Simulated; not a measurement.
NaTaO3, space group P4/mbm, a single point

Program: an electronic-structure code, Python API.

The cells in order, each with its output:

In [1]:
```python
from pathlib import Path

import dft
import matplotlib.pyplot as plt
import numpy as np
from pymatgen.core import Structure
from scipy.ndimage import map_coordinates

lattice = dft.Lattice.of(
    [5.5503, 0.0, 0.0],
    [0.0, 5.5503, 0.0],
    [0.0, 0.0, 3.9335],
)
sites = [
    ("Na", [0.0, 0.5, 0.5]),
    ("Na", [0.5, 0.0, 0.5]),
    ("Ta", [0.0, 0.0, 0.0]),
    ("Ta", [0.5, 0.5, 0.0]),
    ("O", [0.0, 0.0, 0.5]),
    ("O", [0.5, 0.5, 0.5]),
    ("O", [0.2741, 0.7741, 0.0]),
    ("O", [0.2259, 0.2741, 0.0]),
    ("O", [0.7259, 0.2259, 0.0]),
    ("O", [0.7741, 0.7259, 0.0]),
]
cell = dft.Crystal(lattice=lattice)
for symbol, position in sites:
    cell = cell.atom(symbol, position)
```

In [2]:
```python
cell.resolved().sites[-1]
```
Out [2]:
```text
Site(symbol='O', position=(0.7741, 0.7259, 0.0), moment=None, axis=None, held=None, saved=None)
```

In [3]:
```python
# settings of the run
model = (
    cell.calculation()
    .functional(dft.Functional.PBESOL)
    .pseudopotentials("paw")
    .kpoints(3, 3, 4)
    .occupations("fixed")
    .density()
    .potential_components()
    .density_of_states(energy_step=0.05, projected=True)
    .band_table()
)
history = []
out = model.session().plan().execute(on_event=lambda event: history.append(event["data"]["dr2_ev"]) if event["event"] == "scf_iter" else None)
r = out.report
```
```text
DeckWarning: basis.ecutwfc = 420 eV, auto-derived from the records' recommended cutoffs: set by Na (normal level)
```

In [4]:
```python
type(out).__name__, type(r).__name__
```
Out [4]:
```text
('RunOutcome', 'dict')
```

In [5]:
```python
{key: value for key, value in r.items() if isinstance(value, (int, float)) and "ev" in key}
```
Out [5]:
```text
{'gap_by_band_count_ev': 2.3011551559928947,
 'fermi_energy_ev': 7.697862410831705,
 'harris_foulkes_ev': -25941.299861517276,
 'free_energy_ev': -25941.299861517524,
 'internal_energy_ev': -25941.299861517524,
 'lagrangian_ev': -25941.299861517524,
 'energy_sigma0_ev': -25941.299861517524,
 'lagrangian_sigma0_ev': -25941.299861517524,
 'entropy_ts_ev': 0.0,
 'loop_fermi_energy_ev': 7.697862410852658,
 'occupations_fermi_energy_ev': 7.697862410831705}
```

In [6]:
```python
sorted(key for key in r if key.endswith("_ev"))
```
Out [6]:
```text
['band_edges_ev', 'eigenvalues_ev', 'energy_sigma0_ev', 'entropy_ts_ev', 'fermi_energy_ev',
 'free_energy_ev', 'gap_by_band_count_ev', 'harris_foulkes_ev', 'internal_energy_ev',
 'lagrangian_ev', 'lagrangian_sigma0_ev', 'loop_eigenvalues_ev', 'loop_fermi_energy_ev',
 'occupations_fermi_energy_ev', 'residual_norms_ev']
```

In [7]:
```python
print("density residual by iteration (eV):", " ".join(f"{value:.1e}" for value in history[:40]))
```
```text
density residual by iteration (eV): 2.9e-01 1.4e-02 8.5e-04 4.4e-05 8.4e-06 3.8e-06 2.0e-07 3.8e-09
```

In [8]:
```python
print("%-22s %14.5f eV" % ("F = E - TS", r["free_energy_ev"]))
print("%-22s %14.5f eV" % ("E", r["internal_energy_ev"]))
print("%-22s %14.5f eV" % ("Harris-Foulkes", r["harris_foulkes_ev"]))
print("%-22s %14.5f eV" % ("Fermi level", r["fermi_energy_ev"]))
```
```text
F = E - TS               -25941.29986 eV
E                        -25941.29986 eV
Harris-Foulkes           -25941.29986 eV
Fermi level                   7.69786 eV
```

In [9]:
```python
final = Structure(out.lattice.cell_ang, [s.symbol for s in out.lattice.sites], [s.position_frac for s in out.lattice.sites])
# the grid holds the pseudo-density, which differs from the true one inside the cores
rho = out.density()
total = sum(channel.density_e_per_ang3 for channel in rho.channels[:2])
grid_cell = np.asarray(rho.fft_grid_basis) @ out.lattice.cell_ang
partner = min(final.get_neighbors(final[0], 5.0), key=lambda n: n.nn_distance)
line = np.linspace(final[0].coords, partner.coords, 9)
points = (line @ np.linalg.inv(grid_cell)) * rho.dims
values = map_coordinates(total, points.T, order=3, mode="grid-wrap")
print(f"from {final[0].specie} to {partner.specie}, {partner.nn_distance:.3f} A")
for t, value in zip(np.linspace(0, partner.nn_distance, 9), values):
    print(f"{t:7.3f} A  {value:9.4f} e/A^3")
```
```text
from Na to O, 2.648 A
  0.000 A    20.7323 e/A^3
  0.331 A    11.8621 e/A^3
  0.662 A     1.1729 e/A^3
  0.993 A     0.1081 e/A^3
  1.324 A     0.0888 e/A^3
  1.655 A     0.3024 e/A^3
  1.986 A     1.3819 e/A^3
  2.317 A     5.3740 e/A^3
  2.648 A     7.6624 e/A^3
```

In [10]:
```python
folder = Path(out.write_results("parts"))
text = (folder / "v_comp_z.tsv").read_text().splitlines()
rows = np.array([line.split() for line in text if not line.startswith("#")], dtype=float)
print(text[0])
print(np.array2string(rows[:: max(len(rows) // 12, 1)], precision=3, suppress_small=True))
```
```text
# z_ang	v_loc[eV]	v_h[eV]	v_xc[eV]
[[  0.    -31.701  24.647 -15.049]
 [  0.291 -22.373  18.743 -14.104]
 [  0.583  -1.746   5.402 -11.559]
 [  0.874  15.242  -6.806  -8.898]
 [  1.165  22.638 -12.588  -8.065]
 [  1.457  19.037 -10.999  -8.777]
 [  1.748   9.175  -5.331  -9.781]
 [  2.04    6.094  -3.492 -10.022]
 [  2.331  14.103  -8.225  -9.336]
 [  2.622  22.284 -12.641  -8.282]
 [  2.914  20.188 -10.641  -8.3  ]
 [  3.205   8.001  -1.294 -10.07 ]
 [  3.496 -12.644  12.455 -12.969]
 [  3.788 -29.244  23.094 -14.807]]
```

In [11]:
```python
dos = out.density_of_states()
energy = np.asarray(dos.energies_ev) - dos.fermi_ev
projected = out.projected_density_of_states()
fig, ax = plt.subplots(figsize=(5, 3.4))
for name in sorted({site.species for site in projected.sites}):
    curve = sum(np.sum(part.g_bin_mean_per_ev, axis=0) for site in projected.sites if site.species == name for shell in site.shells for part in shell.curves)
    ax.plot(energy, curve, label=name)
    window = (energy > -4) & (energy <= 0)
    print(f"{name}: {curve[window].sum() * (energy[1] - energy[0]):.3f} projected states in the 4 eV under E_F")
ax.set(xlim=(-8, 6), xlabel="E - E_F (eV)", ylabel="states/eV")
ax.legend()
fig.savefig("pdos.png", dpi=100)
```
```text
Na: 0.196 projected states in the 4 eV under E_F
O: 23.679 projected states in the 4 eV under E_F
Ta: 2.904 projected states in the 4 eV under E_F
```

In [12]:
```python
table = np.array(r["eigenvalues_ev"]) - r["fermi_energy_ev"]
filling = np.array(r["occupations"])
weights = np.tile(r["kweights"], len(table) // len(r["kweights"]))
print("band   lowest  highest (eV from E_F)  electrons")
for band in range(table.shape[1]):
    if table[:, band].max() > -12:
        print(f"{band + 1:4d} {table[:, band].min():8.3f} {table[:, band].max():8.3f} {weights @ filling[:, band]:18.4f}")
print("electrons counted from the table:", round(float(weights @ filling.sum(axis=1)), 5))
```
```text
band   lowest  highest (eV from E_F)  electrons
  23   -5.667   -4.759             2.0000
  24   -5.646   -4.740             2.0000
  25   -5.581   -3.822             2.0000
  26   -5.549   -2.861             2.0000
  27   -4.777   -2.861             2.0000
  28   -4.777   -2.719             2.0000
  29   -4.775   -2.719             2.0000
  30   -3.945   -2.357             2.0000
  31   -3.655   -1.911             2.0000
  32   -3.147   -1.831             2.0000
  33   -2.951   -1.579             2.0000
  34   -2.264   -1.099             2.0000
  35   -1.774   -1.070             2.0000
  36   -1.491   -0.771             2.0000
  37   -1.419   -0.718             2.0000
  38   -1.055   -0.116             2.0000
  39   -0.900   -0.000             2.0000
  40   -0.811    0.000             2.0000
  41    2.301    4.593             0.0000
  42    2.301    5.433             0.0000
  43    2.368    5.568             0.0000
  44    4.520    6.352             0.0000
  45    4.615    6.767             0.0000
  46    5.259    6.767             0.0000
  47    5.829    8.174             0.0000
  48    7.254    8.663             0.0000
  49    7.578    8.888             0.0000
  50    7.982    9.680             0.0000
electrons counted from the table: 80.0
```

In [13]:
```python
print(final)
```
```text
Full Formula (Na2 Ta2 O6)
Reduced Formula: NaTaO3
abc   :   5.550300   5.550300   3.933500
angles:  90.000000  90.000000  90.000000
pbc   :       True       True       True
Sites (10)
  #  SP         a       b    c
---  ----  ------  ------  ---
  0  Na    0       0.5     0.5
  1  Na    0.5     0       0.5
  2  Ta    0       0       0
  3  Ta    0.5     0.5     0
  4  O     0       0       0.5
  5  O     0.5     0.5     0.5
  6  O     0.2741  0.7741  0
  7  O     0.2259  0.2741  0
  8  O     0.7259  0.2259  0
  9  O     0.7741  0.7259  0
```

Notes:
- Total energies depend on the potentials; only differences at equal settings carry meaning. A total without «per atom» is that of the cell as typed.
- The run is spin-unpolarised.
- Along an axis with an odd division the mesh misses the point at one half; a gap read on a finite mesh is an upper bound on this functional's gap.
- Semilocal gaps usually lie well under measured ones.
- Under fixed occupations the level called the Fermi level is the highest filled one on the SCF mesh; off the mesh a filled band can lie a little above it.
- An absolute Fermi energy rests on an arbitrary zero of the periodic potential and has no direct meaning.
- Projections exist only for the shells that the potentials hold, some of them semicore, and samples at single energies can miss narrow peaks.
- The crystal has a gap of about 2.30 eV on the mesh; bins of finite width blur the band edges.
- Grid values close to the nuclei reflect the PAW or pseudopotential construction, not the all-electron fields.
- The starting cell is as deposited in a crystallographic database; the results hold for this polymorph, which needn't be the stable one.
- Levels are Kohn-Sham eigenvalues on this mesh, without spin-orbit coupling.
- Warnings are shown shortened and without file and line.
- The computed bands are complete only to about 8.0 eV above the Fermi level; beyond that the density of states is undercounted.
- Timing: 6 s on 1 thread of Arm Neoverse V1, with other jobs on the host, peak memory 0.48 GiB.

(Lines on the test bed's own set-up are left out of the output.)
